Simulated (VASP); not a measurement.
# WS2 (Tungstenite) (P6_3/mmc) in VASP: settings compared

Aim: see how the results for WS2 (Tungstenite) move with the level of theory and the settings. Levels: PBEsol, PBE. Tasks: relaxation of cell and atoms, single point.

All numbers are computed with VASP 6.6.1; they aren't measurements. Logs are shortened: lines on timing, memory, paths and dates and some standing lists are left out, and cuts for length are marked.

### 1 The structure

Symmetry: P6_3/mmc, No. 194, hexagonal system. The conventional cell has a = 3.180 Å, b = 3.180 Å, c = 12.500 Å, α = 90.00°, β = 90.00°, γ = 120.00°. W (site symmetry -6m2) is surrounded by 6 S at 2.41 Å. Around S (site symmetry 3m) lie 3 W at 2.41 Å.

### 2 Relaxation of cell and atoms, PBEsol

INCAR reads:

```
SYSTEM = WS2
PREC     = Accurate       ! precision mode
ENCUT    = 600            ! plane-wave cutoff, eV
EDIFF    = 1E-6           ! SCF threshold, eV
ISMEAR   = 0              ! smearing method
SIGMA    = 0.02           ! smearing width, eV
LREAL    = .False.        ! projectors in reciprocal space
LASPH    = .True.         ! aspherical terms in the spheres
NELM     = 60             ! most SCF steps
ALGO     = Fast           ! electronic algorithm
ISIF     = 3              ! what is computed and relaxed
LWAVE    = .False.        ! write WAVECAR
LCHARG   = .False.        ! write CHGCAR
GGA      = PS             ! functional
IBRION   = 2              ! ionic algorithm
NSW      = 40             ! ionic steps
EDIFFG   = -0.02          ! ionic threshold
KPAR     = 2
```

KPOINTS reads:

```
regular mesh
0
Gamma
  8 8 4
  0 0 0
```

POSCAR reads:

```
WS2
1.0
    3.1800000000      0.0000000000      0.0000000000
   -1.5900000000      2.7539607840      0.0000000000
    0.0000000000      0.0000000000     12.5000000000
W S
2 4
Direct
    0.6666666667      0.3333333333      0.7500000000
    0.3333333333      0.6666666667      0.2500000000
    0.6666666667      0.3333333333      0.3750000000
    0.3333333333      0.6666666667      0.8750000000
    0.6666666667      0.3333333333      0.1250000000
    0.3333333333      0.6666666667      0.6250000000
```

Potentials or basis: VASP PAW PBE potentials, release 64 (W_sv, S).

Started as:

```console
$ cat potpaw_PBE.64/W_sv/POTCAR potpaw_PBE.64/S/POTCAR > POTCAR
$ mpirun -np 2 vasp_std > vasp.out
```

OUTCAR:

```text
SYSTEM = WS2
   PREC = Accurate
   ENCUT = 600
   EDIFF = 1E-6
   ISMEAR = 0
   LREAL = .False.
   LASPH = .True.
   NELM = 60
   ISIF = 3
   GGA = PS
   IBRION = 2
   NSW = 40
   EDIFFG = -0.02

 ion  position               nearest neighbor table
   1  0.667  0.333  0.750-   4 2.41   6 2.41   4 2.41   6 2.41   4 2.41   6 2.41
   2  0.333  0.667  0.250-   3 2.41   5 2.41   3 2.41   5 2.41   3 2.41   5 2.41
   3  0.667  0.333  0.375-   2 2.41   2 2.41   2 2.41
   4  0.333  0.667  0.875-   1 2.41   1 2.41   1 2.41
   5  0.667  0.333  0.125-   2 2.41   2 2.41   2 2.41
   6  0.333  0.667  0.625-   1 2.41   1 2.41   1 2.41

  LATTYP: Found a hexagonal cell.
 ALAT       =     3.1800000000
 C/A-ratio  =     3.9308176101

  Lattice vectors:

 A1 = (   3.1800000000,   0.0000000000,   0.0000000000)
 A2 = (  -1.5900000000,   2.7539607840,   0.0000000000)
 A3 = (   0.0000000000,   0.0000000000,  12.5000000000)

Analysis of symmetry for initial positions (statically):
=====================================================================
 Subroutine PRICEL returns:
 Original cell was already a primitive cell.

 Routine SETGRP: Setting up the symmetry group for a
 hexagonal supercell.

 Subroutine GETGRP returns: Found 24 space group operations
 (whereof 12 operations were pure point group operations)
 out of a pool of 24 trial point group operations.

The static configuration has the point symmetry D_3d.
 The point group associated with its full space group is D_6h.

Analysis of symmetry for dynamics (positions and initial velocities):
=====================================================================
 Subroutine PRICEL returns:
 Original cell was already a primitive cell.

 Routine SETGRP: Setting up the symmetry group for a
 hexagonal supercell.

 Subroutine GETGRP returns: Found 24 space group operations
 (whereof 12 operations were pure point group operations)
 out of a pool of 24 trial point group operations.

The dynamic configuration has the point symmetry D_3d.
 The point group associated with its full space group is D_6h.

 Subroutine INISYM returns: Found 24 space group operations
 (whereof 12 operations are pure point group operations),
 and found     1 'primitive' translations

----------------------------------------------------------------------------------------

                                     Primitive cell

  volume of cell :     109.4699

  direct lattice vectors                    reciprocal lattice vectors
     3.180000000  0.000000000  0.000000000     0.314465409  0.181556688  0.000000000
[... 109 lines left out ...]
   ISMEAR =     0;   SIGMA  =   0.02  broadening in eV -4-tet -1-fermi 0-gaus
   EFERMI_NEDOS =   21; number of points for ismear=-14 and -15
   IALGO  =     68    algorithm
   IMIX   =      4    mixing-type and parameters
     AMIX     =   0.40;   BMIX     =  1.00
     AMIX_MAG =   1.60;   BMIX_MAG =  1.00
  volume/ion in A,a.u.               =      18.24       123.12
  Fermi-wavevector in a.u.,A,eV,Ry     =   1.277353  2.413847 22.199688  1.631631
  Thomas-Fermi vector in A             =   2.409958
   LORBIT       =      0    0 simple, 1 ext, 2 COOP (PROOUT), +10 PAW based schemes
   GGA     = PS    functional components
   LHFCALC =     F    Hartree Fock is set to
   AEXX    =    0.0000 exact exchange contribution
   IVDW    =     0    specifies the selected vdW correction
   LEPSILON=     F    determine dielectric tensor
   LRPA    =     F    only Hartree local field effects (RPA)
 conjugate gradient relaxation of ions
 non-spin polarized calculation
 RMM-DIIS sequential band-by-band and
 Gauss-broadening in eV      SIGMA  =   0.02
  energy-cutoff  :      600.00
  volume of cell :      109.47
 maximum number of plane-waves:      3680
 NGX is ok and might be reduce to    28
   NGX = 13   NGY = 13   NGZ = 49

--------------------------------------- Ionic step        1  -------------------------------------------

 number of electron      51.9999998 magnetization

 Free energy of the ion-electron system (eV)
  ---------------------------------------------------
  ext. energy  EPLUGINS =         0.00000000
  ---------------------------------------------------
  free energy    TOTEN  =       -50.53172703 eV

  energy without entropy =      -50.53172703  energy(sigma->0) =      -50.53172703

------------------------ aborting loop because EDIFF is reached ----------------------------------------

  FORCE on cell =-STRESS in cart. coord.  units (eV):
  Direction    XX          YY          ZZ          XY          YZ          ZX
  --------------------------------------------------------------------------------------
  -------------------------------------------------------------------------------------
  Total       -2.3054076     -2.3054076     -0.6357053      0.0000000      0.0000000      0.0000000
  in kB      -33.7414242    -33.7414242     -9.3040385      0.0000000      0.0000000      0.0000000
  external PRESSURE =     -25.5956290 kB  Pullay stress =       0.0000000 kB
[... 227 lines left out ...]
--------------------------------------- Ionic step        7  -------------------------------------------

 number of electron      51.9999997 magnetization

 Free energy of the ion-electron system (eV)
  ---------------------------------------------------
  ext. energy  EPLUGINS =         0.00000000
  ---------------------------------------------------
  free energy    TOTEN  =       -50.55473310 eV

  energy without entropy =      -50.55473310  energy(sigma->0) =      -50.55473310

 E-fermi :   7.4251     XC(G=0): -11.0295

 val. band max:        7.1504480984   @ k =   0.0000   0.0000   0.0000
 cond. band min:       8.3565396499   @ k =   0.2500   0.1250   0.0000
 fundamental gap:      1.2060915515
 Fermi energy:         7.4251454558

 k-point     1 :       0.0000    0.0000    0.0000
  band No.  band energies     occupation
      1     -67.3116      2.00000
      2     -67.3116      2.00000
      3     -31.5888      2.00000
      4     -31.5888      2.00000
      5     -31.3949      2.00000
      6     -31.3949      2.00000
[... 805 lines left out ...]
     30       9.4167      0.00000
     31      10.5955      0.00000

 [... further k-points ...]

------------------------ aborting loop because EDIFF is reached ----------------------------------------

  FORCE on cell =-STRESS in cart. coord.  units (eV):
  Direction    XX          YY          ZZ          XY          YZ          ZX
  --------------------------------------------------------------------------------------
  -------------------------------------------------------------------------------------
  Total        0.0494270      0.0494270      0.0771537      0.0000000     -0.0000000      0.0000000
  in kB        0.7362227      0.7362227      1.1492163      0.0000000     -0.0000000      0.0000000
  external PRESSURE =       0.8738872 kB  Pullay stress =       0.0000000 kB
[... 21 lines left out ...]
  FREE ENERGIE OF THE ION-ELECTRON SYSTEM (eV)
  ---------------------------------------------------
  free  energy   TOTEN  =       -50.5547330953 eV

  energy  without entropy=      -50.5547330953  energy(sigma->0) =      -50.55473310

 reached required accuracy - stopping structural energy minimisation
```

OSZICAR:

```text
N       E                     dE             d eps       ncg     rms          rms(c)
DAV:   1     0.556274661266E+03    0.55627E+03   -0.31029E+04  2044   0.186E+03
DAV:   2    -0.135423755654E+02   -0.56982E+03   -0.55747E+03  2203   0.476E+02
DAV:   3    -0.521894654863E+02   -0.38647E+02   -0.38180E+02  2376   0.109E+02
DAV:   4    -0.531590480062E+02   -0.96958E+00   -0.96643E+00  2282   0.182E+01
[... 68 lines left out ...]
DAV:   1    -0.505548429311E+02   -0.20325E-03   -0.10035E-02  2021   0.583E-01    0.112E-01
RMM:   2    -0.505547445373E+02    0.98394E-04   -0.65838E-04  2018   0.138E-01    0.403E-02
RMM:   3    -0.505547345741E+02    0.99633E-05   -0.14090E-04  1992   0.587E-02    0.244E-02
RMM:   4    -0.505547332085E+02    0.13656E-05   -0.23292E-05  2008   0.252E-02    0.146E-02
RMM:   5    -0.505547330953E+02    0.11315E-06   -0.67937E-06  1577   0.128E-02
   7 F= -.50554733E+02 E0= -.50554733E+02  d E =-.933488E-04
```

It took 4.8 min on 2 MPI ranks of Intel Xeon Platinum 8488C (Sapphire Rapids), shared host; peak memory 0.33 GiB.

What came out:

```
Free energy                            : -50.5547 eV
Relaxed volume                         : 17.93 Å³/atom
Relaxed cell                           : a = 3.146 Å, b = 3.146 Å, c = 12.548 Å, α = 90.00°, β = 90.00°, γ = 120.00°
Space group after relaxing (to 0.05 Å) : P6_3/mmc (No. 194)
Energy gained by relaxing              : 3.8 meV/atom
Ionic steps                            : 7
Pressure after relaxing                : 0.1 GPa
Largest force after relaxing           : 0.017 eV/Å
Band gap on the k mesh                 : 1.21 eV, indirect (least direct gap 2.31 eV)
```

Forces on the atoms (eV/Å):
```
W    0.000  0.000  0.000
W    0.000  0.000  0.000
S    0.000  0.000 -0.017
S    0.000  0.000 -0.017
S    0.000  0.000  0.017
S    0.000  0.000  0.017
```

The path:
```tsv
step	energy change (eV)	largest force (eV/Å)	pressure (GPa)	volume (Å³)
1	0.0000	0.1344	-2.56	109.47
2	0.0295	0.6177	5.34	104.91
3	-0.0180	0.1413	0.28	107.70
4	-0.0222	0.0820	-0.08	107.51
5	-0.0229	0.0216	0.02	107.56
6	-0.0229	0.0270	0.01	107.56
7	-0.0230	0.0173	0.09	107.56
```

Final structure:
```cif
data_structure
_symmetry_space_group_name_H-M 'P 1'
_symmetry_Int_Tables_number 1
_cell_length_a 3.1461
_cell_length_b 3.1461
_cell_length_c 12.5481
_cell_angle_alpha 90.000
_cell_angle_beta 90.000
_cell_angle_gamma 120.000
_cell_volume 107.56
loop_
_atom_site_label
_atom_site_type_symbol
_atom_site_fract_x
_atom_site_fract_y
_atom_site_fract_z
_atom_site_occupancy
W1 W 0.66667 0.33333 0.75000 1
W2 W 0.33333 0.66667 0.25000 1
S1 S 0.66667 0.33333 0.37503 1
S2 S 0.33333 0.66667 0.87503 1
S3 S 0.66667 0.33333 0.12497 1
S4 S 0.33333 0.66667 0.62497 1
```

Caveat: the PAW data sets were made with another functional, which shifts forces and pressure a little; spin-orbit coupling is left out, which moves the levels of the heavy elements; this functional lacks dispersion, which binds the layers, so the pressure and a relaxed spacing across them are unreliable.

[end of part 1 of 2]
